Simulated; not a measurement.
The following input was run with an electronic-structure code.

```yaml
crystal:
  lattice:
    - [5.1100000808, 0.0, 0.0]
    - [-2.5550000404, 4.4253898833, 0.0]
    - [0.0, 0.0, 10.171]
  atoms:
    - { symbol: Na, position: [0.3333333333, 0.6666666667, 0.5808] }
    - { symbol: Na, position: [0.6666666667, 0.3333333333, 0.0808] }
    - { symbol: Na, position: [0.3333333333, 0.6666666667, 0.9192] }
    - { symbol: Na, position: [0.6666666667, 0.3333333333, 0.4192] }
    - { symbol: Mg, position: [0.0, 0.0, 0.25] }
    - { symbol: Mg, position: [0.0, 0.0, 0.75] }
    - { symbol: Pb, position: [0.3333333333, 0.6666666667, 0.25] }
    - { symbol: Pb, position: [0.6666666667, 0.3333333333, 0.75] }
basis:
  ecutwfc: 420
kpoints:
  mp_grid: { grid: [9, 9, 4] }
hamiltonian:
  xc: pbe
scf:
  occupations: { method: gaussian, width: 0.1 }
output:
  forces: true
  stress: true
  eigenvalues: true
  populations: true
```

It can be run as
```bash
dft run input.yaml --threads 1 --pin off --backend cpu --events-out ev --progress --plain --runs-dir out  # memory cap (--max-ram) not shown
```

Theory: DFT PBE, scalar-relativistic, plane waves, PAW.

Part of what the program printed, abridged:

```
Pseudopotentials: kind: paw
Pseudopotential: Na, paw, valence charge 9, recommended cutoff 420 eV (normal)
Pseudopotential: Mg, paw, valence charge 10, recommended cutoff 420 eV (normal)
Pseudopotential: Pb, paw, valence charge 14, recommended cutoff 420 eV (normal)
Functional definition: PBE
Crystal: 8 atoms, lattice volume = 230.004 Å³
Basis set: ecut = 420 eV, 4491 PW (Γ), exchange–correlation on 72×72×144 points (8 copies of the dense FFT grid, shifted against one another)
Bands: 51, of which v1, the nominal top of the filled ones, is band 42 counted from 1 (41 counted from 0)
Symmetry: 24 space group operations
Space group: P63/mmc (ITA 194), of the structure as read, at distance tolerance 6.1e-5 Å
k-points: 36 of 324
Initial density: superposition of atomic densities (neutral atoms: chi_scale 0, normalization atom), corrected by the library's trained network
Initial wavefunctions: pseudopotential atomic-orbital guess
Functional: x = pbe(κ = 0.804, μ = 0.21951497), c = pbe(β = 0.06672455)
SCF iter   1: F=—  HF=-33607.324531 eV  |F-HF|=—  |Δ(HF+E_count)|=         —  Δρ=2.56e-3  dr2=5.23e-2  ethr=1.77e-3  ⟨swp⟩=10.4  Hψ=8769  notcnv=0  defer=3
SCF iter   2: F=—  HF=-33607.314511 eV  |F-HF|=—  |Δ(HF+E_count)|=   1.00e-2  Δρ=1.60e-3  dr2=2.12e-2  ethr=6.23e-5  ⟨swp⟩=1.3  Hψ=2208  notcnv=0  defer=3
SCF iter   3: F=—  HF=-33607.308164 eV  |F-HF|=—  |Δ(HF+E_count)|=   6.35e-3  Δρ=2.90e-4  dr2=4.94e-4  ethr=2.53e-5  ⟨swp⟩=2.1  Hψ=2282  notcnv=0  defer=3
SCF iter   4: F=—  HF=-33607.308144 eV  |F-HF|=—  |Δ(HF+E_count)|=   2.05e-5  Δρ=1.81e-4  dr2=1.42e-4  ethr=5.88e-7  ⟨swp⟩=2.0  Hψ=3034  notcnv=0  defer=3
SCF iter   5: F=—  HF=-33607.308089 eV  |F-HF|=—  |Δ(HF+E_count)|=   5.45e-5  Δρ=3.80e-5  dr2=7.84e-6  ethr=1.69e-7  ⟨swp⟩=2.1  Hψ=3008  notcnv=0  defer=3
SCF iter   6: F=—  HF=-33607.308119 eV  |F-HF|=—  |Δ(HF+E_count)|=   2.94e-5  Δρ=1.23e-5  dr2=3.15e-7  ethr=9.33e-9  ⟨swp⟩=3.0  Hψ=3220  notcnv=0  defer=5
SCF iter   7: F=-33607.308119 eV  HF=-33607.308119 eV  |F-HF|=1.53e-8  |Δ(HF+E_count)|=   1.37e-7  Δρ=4.38e-6  dr2=5.37e-8  ethr=1.19e-10  ⟨swp⟩=11.0  Hψ=8555  notcnv=0
SCF 1 converged in 7 iterations: F = -33607.308119 eV  dr2 = 5.37e-8
SCF converged after 7 iterations
Free energy (F): -33607.308119 eV
Harris-Foulkes:  -33607.308119 eV  (|F-HF|=1.53e-8)
Internal energy: -33607.304990 eV  (E = F + TS)
E sigma→0 (E₀):  -33607.306554 eV
Entropy (-TS):   -0.003129 eV (-0.391 meV/atom)
Fermi energy:    5.181702 eV
--- Per-component energies (eV) ---
  E_band       = -1783.633827
  E_kinetic    = 1216.032380
  E_local      = -11371.213251  (includes V_loc(G=0)·N_el)
  E_nonlocal   = 1350.784176
  E_hartree    = 4228.369697
  E_xc         = -652.289229
  E_vxc        = -536.847324  (∫ρ·V_xc dr)
  E_paw        = -22456.576637  (= ΣΔE_a)
  E_vpaw       = -899.124106  (= ΣTr[D̂ρ^β])
  E_aug_tail   = -0.000159  (compensation charges beyond the density's cutoff)
  E_ewald      = -5922.411966
  E_smearing   = -0.003129  (= −TS)
--- Forces (eV/Å), atoms counted from 1 ---
  atom   1  Na     0.00000000     0.00000000    -0.03395665
  atom   2  Na     0.00000000     0.00000000    -0.03395665
  atom   3  Na     0.00000000     0.00000000     0.03395665
  atom   4  Na     0.00000000     0.00000000     0.03395665
  atom   5  Mg     0.00000000     0.00000000     0.00000000
  atom   6  Mg     0.00000000     0.00000000     0.00000000
  atom   7  Pb     0.00000000     0.00000000     0.00000000
  atom   8  Pb     0.00000000     0.00000000     0.00000000
--- Stress (GPa, compression-positive) ---
        0.690917       0.000000       0.000000
        0.000000       0.690917       0.000000
        0.000000       0.000000       0.364572
  P = ⅓ Tr σ = 0.5821 GPa (5.821 kbar)
--- Band table (eV; the first three rows and the last of 36) ---
  k-point 0: bands = ["-71.2240", "-71.2240", "-47.5699", "-47.5689", "-47.5661", "-47.5651", "-38.0211", "-38.0211", "-37.9578", "-37.9578", "-37.9578", "-37.9578", "-19.5070", "-19.5070", "-19.5044", "-19.5044", "-19.5013", "-19.4905", "-19.4828", "-19.4828", "-19.4802", "-19.4802", "-19.4791", "-19.4678", "-11.1444", "-11.1444", "-11.1443", "-11.1443", "-11.1282", "-11.1276", "-11.1028", "-11.1028", "-11.1026", "-11.1026", "-3.5952", "-3.3901", "2.1004", "4.4086", "4.4267", "5.1037", "5.1037", "5.1567", "5.1567", "5.5488", "7.0420", "7.8892", "7.8892", "8.0776", "8.0776", "9.0690", "9.4735"]
  k-point 1: bands = ["-71.2240", "-71.2240", "-47.5698", "-47.5691", "-47.5659", "-47.5652", "-38.0211", "-38.0211", "-37.9578", "-37.9578", "-37.9578", "-37.9578", "-19.5066", "-19.5066", "-19.5048", "-19.5048", "-19.5002", "-19.4930", "-19.4824", "-19.4824", "-19.4806", "-19.4806", "-19.4766", "-19.4690", "-11.1444", "-11.1444", "-11.1443", "-11.1443", "-11.1282", "-11.1277", "-11.1028", "-11.1028", "-11.1026", "-11.1026", "-3.5673", "-3.4225", "2.2821", "3.5562", "5.1052", "5.1124", "5.1124", "5.1500", "5.1500", "5.5274", "7.3946", "7.8825", "7.8825", "8.0083", "8.0083", "8.8518", "9.3480"]
  k-point 2: bands = ["-71.2240", "-71.2240", "-47.5694", "-47.5694", "-47.5655", "-47.5655", "-38.0211", "-38.0211", "-37.9578", "-37.9578", "-37.9578", "-37.9578", "-19.5058", "-19.5058", "-19.5058", "-19.5058", "-19.4971", "-19.4971", "-19.4815", "-19.4815", "-19.4815", "-19.4815", "-19.4723", "-19.4723", "-11.1443", "-11.1443", "-11.1443", "-11.1443", "-11.1279", "-11.1279", "-11.1027", "-11.1027", "-11.1027", "-11.1027", "-3.4971", "-3.4971", "2.7955", "2.7955", "5.1323", "5.1323", "5.1323", "5.1323", "5.4255", "5.4255", "7.9107", "7.9107", "7.9107", "7.9107", "8.2585", "8.2585", "9.4482"]
  k-point 35: bands = ["-71.2240", "-71.2240", "-47.5680", "-47.5680", "-47.5670", "-47.5670", "-38.0211", "-38.0211", "-37.9578", "-37.9578", "-37.9578", "-37.9578", "-19.5105", "-19.5105", "-19.5071", "-19.5071", "-19.5017", "-19.5017", "-19.4812", "-19.4812", "-19.4779", "-19.4779", "-19.4675", "-19.4675", "-11.1419", "-11.1419", "-11.1398", "-11.1398", "-11.1214", "-11.1214", "-11.1050", "-11.1050", "-11.1046", "-11.1046", "-2.9104", "-2.9104", "1.9200", "1.9200", "2.6012", "2.6012", "4.5128", "4.5128", "6.0167", "6.0167", "6.7327", "6.7327", "9.2825", "9.2825", "9.4282", "9.4282", "9.8581"]
--- Löwdin populations: 8 sites ---
  site symbol q [e]
     0     Na      8.5232
     1     Na      8.5232
     2     Na      8.5232
     3     Na      8.5232
     4     Mg      8.8123
     5     Mg      8.8123
     6     Pb     15.8955
     7     Pb     15.8955
  spilling = 0.005851 (of n_electrons = 84.000000)
```

The run converged.

Spin–orbit coupling is left out, which can shift energies with elements as heavy as these.

The PBE single point behind this (8 atoms in its input) needed 27 s (wall time) on one thread (processor not recorded). The program was a development build.
